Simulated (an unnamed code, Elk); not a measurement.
## Sc: Kohn–Sham core eigenvalues

```
Sc
1.0
     0.00000    2.27050    2.27050
     2.27050    0.00000    2.27050
     2.27050    2.27050    0.00000
Sc
1
Cartesian
  0.0000 0.0000 0.0000
```

The cell is COD entry 9008483, as deposited and not checked against the literature; nothing was relaxed.

Spin polarisation is left out, and whether a magnetic state lies lower isn't shown here.

Theory: DFT, PBE, all-electron APW+lo, Dirac cores, scalar-relativistic bands (Elk 11.2.3 with local patches).

The runs use a Γ-centred 11×11×11 k mesh, Fermi–Dirac smearing of 0.0816 eV, R·Kmax = 8 on the mean sphere radius, lmax = 10, no spin polarisation; the unnamed code's LAPW agrees with Elk's plain run of this crystal in finding no gap (where the two part, Elk's levels and gaps are left out).

Levels are Kohn–Sham eigenvalues in eV below the Fermi level. Cores are solved by the Dirac equation on point nuclei, without Breit or QED terms; the bands are scalar-relativistic. These are initial-state values: measured binding energies are usually larger (except deep s levels of the heaviest atoms), while splittings and shifts carry over better.

Sc (sphere radius 2.40 bohr, 19.14 e inside): 1s 4390.8, 2s 468.39, 2p1/2 385.42, 2p3/2 380.77

**Question.** What are the spin–orbit splittings of the core shells of Sc?

**Answer.** 2p 4.7 eV.

Shifts from these values (positive: deeper below the Fermi level) under changes of the run:

```tsv
change	Sc 1s (eV)	Sc 2p3/2 (eV)
volume scaled by 1.03	+0.10	+0.11
functional revPBE	+0.58	+0.01
volume scaled by 0.97	-0.11	-0.11
```

Wall time of the runs: unnamed code, 7.6 s. They ran on one thread of Arm Neoverse N1 or Arm Neoverse V1 (where recorded). The times give a sense of scale. Some hosts were shared, so the times are rough. The unnamed code was a development build.
